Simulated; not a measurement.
# TaN: enthalpy under pressure, worked through

Theory: DFT PBE, scalar-relativistic, plane waves, PAW. Settings: 420 eV cutoff, 16×16×16 k-mesh, Gaussian smearing of 0.10 eV, no spin polarisation.

The relaxed crystal:

```
Ta N
1.0
     0.00000    2.20863    2.20863
     2.20863    0.00000    2.20863
     2.20863    2.20863    0.00000
Ta N
1 1
Direct
  0.50000 0.50000 0.50000
  0.00000 0.00000 0.00000
```

Cell and atoms were relaxed at each target pressure within the start's symmetry (Fm-3m), at zero temperature; other phases can be more stable under pressure. H = E + PV with P the target; E is the free energy at the smearing used, whose derivative the pressure is, per atom and counted from zero pressure. The mesh named is that at zero pressure; some other pressures ran on another.

Spin–orbit coupling is left out, which can shift energies with elements as heavy as these.

| P (GPa) | V (Å³/atom) | E − E0 (meV) | H − H0 (meV) |
| --- | --- | --- | --- |
| 0 | 10.774 | 0.0 | 0.0 |
| 1 | 10.741 | 0.1 | 67.1 |
| 4 | 10.646 | 1.6 | 267.4 |
| 12 | 10.416 | 13.0 | 793.1 |
| 25 | 10.089 | 50.3 | 1624.7 |
| 50 | 9.583 | 167.3 | 3157.8 |
| 90 | 8.974 | 427.2 | 5468.0 |

Question: Thermodynamics gives dH/dP = V along a relaxed path. Integrate V over P by the trapezoid rule and compare with the computed enthalpies.

Answer: With 1 eV/Å³ = 160.22 GPa, each step adds the mean volume times ΔP / 160.22:
| P (GPa) | ∫V dP (meV) | H − H0 (meV) | difference (meV) |
| --- | --- | --- | --- |
| 1 | 67.1 | 67.1 | 0.0 |
| 4 | 267.4 | 267.4 | 0.0 |
| 12 | 793.2 | 793.1 | 0.1 |
| 25 | 1625.1 | 1624.7 | 0.4 |
| 50 | 3159.9 | 3157.8 | 2.1 |
| 90 | 5476.3 | 5468.0 | 8.3 |

V(P) curves upward, so the trapezoid rule runs high; integrating a smooth curve through the same points puts that excess at about 6.2 meV at 90 GPa, against the 8.3 meV found. What is left comes from the shape of V(P) between points this far apart, and from the mesh, the smearing and the stress tolerance.

Question: At 90 GPa, how much of the enthalpy change is stored energy and how much is the PV term?

Answer: E rises by 427 meV/atom and PV is 90 × 8.974 / 160.22 = 5041 meV/atom, so PV makes 92 % of ΔH. So between rival structures at high pressure a small difference in volume can outweigh the difference in energy: 1 % of this volume is worth 50.4 meV/atom at this pressure.

Question: What bulk modulus do the lowest pressures give?

Answer: From the pressures that the runs reached, -1.04 GPa (10.808 Å³) and 1.02 GPa (10.741 Å³), B = −ΔP/Δln V = 2.06 / 0.0063 = 329 GPa, a mean over that range.

This rock-salt form isn't the usual stable structure of the compound.

Cost: 8 of the runs behind this (inputs of 2 atoms) took 5.5 to 16 s of wall time each (median 13 s), on 1 to 2 threads of Arm Neoverse V2 or Intel Xeon Platinum 8259CL (Skylake/Cascade Lake). Of these: PBE cell relaxation, 5.5 s on 2 threads. Launch command of the longest: `dft run input.yaml --threads 1 --pin off --max-ram 2560MiB --backend cpu --events-out ev --progress --plain --runs-dir out`. The hosts were shared, so the times are rough. The program was a development build.
